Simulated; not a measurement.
## Point defect: Be on a Ga site in GaAs

Computed with DFT PBEsol, scalar-relativistic, plane waves, PAW. Settings: 420 eV cutoff, 3×3×3 k-mesh, Gaussian smearing of 0.02 eV, collinear spin in charge 0 alone.

Host crystal, relaxed:

```
Ga As
1.0
     0.00000    2.82898    2.82898
     2.82898    0.00000    2.82898
     2.82898    2.82898    0.00000
Ga As
1 1
Direct
  0.00000 0.00000 0.00000
  0.75000 0.75000 0.75000
```

Supercell of 32 atoms, rows in host cell vectors: -1 -1 3; -1 -1 -1; 3 -1 -1. Atoms relax at the host's cell from a start displaced at random by 0.06 Å near the defect, so other minima may exist. The cell is small, so energies carry finite-size errors of tenths of an eV. The host's Kohn–Sham gap is 0.43 eV. Atoms are taken from and returned to the elements' standard states. Charged cells are corrected for image charges with the computed static dielectric tensor (mean 16.2) and aligned with the host's potential at far atoms (alignment terms reach 0.21 eV; the program doubts the alignment in some charges, where it is up to 0.21 eV). No band-filling term is added, and the Fermi level counts from the host's valence band top.

Starting moments were lost in some runs.

Defect: Be on a Ga site set at (0.000, 0.000, 0.000) of the host cell. Before relaxation its nearest neighbours are 4 As at 2.45 Å.

| charge | E_f at the valence band top (eV) | over the neutral state (eV) | moment (μB) | largest move (Å) | atoms near the site |
| --- | --- | --- | --- | --- | --- |
| 0 | 0.58 | 0.00 | 0.00 | 0.17 | 4 As at 2.28 Å |
| -1 | 0.67 | 0.09 | 0.00 | 0.17 | 4 As at 2.28 Å |

Among the charges computed the stable one is 0 at the valence band top, changing to -1 at 0.09 eV. In charge 0 the cell has partly filled bands: a level of the defect may be part filled, the carrier may sit in the host's bands, or levels may cross between the k points, so transitions that involve it are doubtful. Without the alignment that the program doubts, the level (0/-1) would lie at -0.12 eV, outside the gap, so these runs don't decide whether the defect changes charge there.

Cost: 3 runs of about 91 core-minutes in all, on Intel Xeon Processor @ 2.70GHz (shared hosts).